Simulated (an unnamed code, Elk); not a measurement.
**Core holes on Y in YTe**

```yaml
crystal:
  lattice:
    - [0.00000, 3.04000, 3.04000]
    - [3.04000, 0.00000, 3.04000]
    - [3.04000, 3.04000, 0.00000]
  atoms:
    - { symbol: Y, position: [0.50000, 0.50000, 0.50000] }
    - { symbol: Te, position: [0.00000, 0.00000, 0.00000] }
```

The cell is entry 1539910 of the Crystallography Open Database, unrelaxed; the entry departs somewhat from later or room-temperature determinations.

Level of theory: DFT with LDA, scalar-relativistic, in Elk 11.2.3 (with local patches); a Γ-centred 7×7×7 k mesh, Fermi–Dirac smearing of 0.082 eV, R·Kmax = 7, lmax = 8, sphere radii Y 2.72, Te 2.72 bohr, no spin polarisation. all-electron APW+lo with Dirac cores.

Spin–orbit coupling is left out of the bands (the Dirac cores keep it), which matters for the heavy atoms. Elk's basis wasn't converged run by run.

Part or all of an electron is taken from a core state of atom 1 (Y) and put into the lowest empty bands, so the cell stays neutral. The hole repeats at 4.3 Å and is shared by both spins, which makes its energy higher than that of a spin-polarised hole, most of all for deep s shells.

```
         hole  ground-state level below the Fermi level (eV)  ΔE per electron (eV)  level below the new Fermi level (eV)  valence charge drawn into the sphere (e)
0.50 in 3p3/2                                         277.91                282.67                                287.35                                     0.461
1.00 in 3p3/2                                         277.91                287.25                                296.24                                     0.981
1.00 in 3p1/2                                         289.91                     ?                                308.78                                     0.982
```

Give the missing entry: row "1.00 in 3p1/2", column "ΔE per electron (eV)".

299.52.

Which two entries should agree by Slater's transition-state argument, and do they?

The level at half a hole and the energy of the whole hole: 287.35 against 287.25 eV, a difference of 0.11 eV. The whole hole costs 9.3 eV more than the depth of the ground-state level.

What spin–orbit splitting do the two whole holes give?

12.27 eV, against 12.00 eV between the ground-state levels.

What does the unnamed code give on PAW files with a hole dataset, in the same cell and mesh (cutoff 420 eV, files made under PBE, valence with spin)?

3d 156.07 eV, 2p 2094.29 eV, 3p 290.75 eV. For p, d and f shells these are weighted means of the spin–orbit lines, which lie above the line of higher j. The two programs treat the hole's spin and the core's relativity in different ways, so their absolute values needn't agree.

The d density of states in the atom's sphere (states/eV, from each run's Fermi level), which dipole absorption from the hole's shell reaches:

| E (eV) | ground state | whole hole |
| --- | --- | --- |
| -1.0 | 0.146 | 0.433 |
| -0.5 | 0.314 | 0.929 |
| 0.0 | 0.552 | 1.468 |
| 0.5 | 0.703 | 2.655 |
| 1.0 | 1.052 | 2.653 |
| 1.5 | 2.037 | 1.652 |
| 2.0 | 1.822 | 0.999 |
| 2.5 | 1.677 | 0.577 |
| 3.0 | 1.104 | 0.304 |
| 3.5 | 0.487 | 0.273 |
| 4.0 | 0.303 | 0.371 |
| 4.5 | 0.438 | 0.133 |
| 5.0 | 0.130 | 0.070 |
| 5.5 | 0.099 | 0.253 |
| 6.0 | 0.541 | 0.340 |
| 6.5 | 0.654 | 0.372 |
| 7.0 | 0.420 | 0.319 |
| 7.5 | 0.298 | 0.275 |
| 8.0 | 0.317 | 0.140 |
| 8.5 | 0.159 | 0.073 |
| 9.0 | 0.127 | 0.101 |
| 9.5 | 0.243 | 0.162 |

Wall-clock times with 2 atoms in the input: unnamed code (2 runs), 5 to 8.3 s each. They ran on one thread of Arm Neoverse V2. The times give a sense of scale. The hosts were shared with other jobs. The unnamed code was a development build.
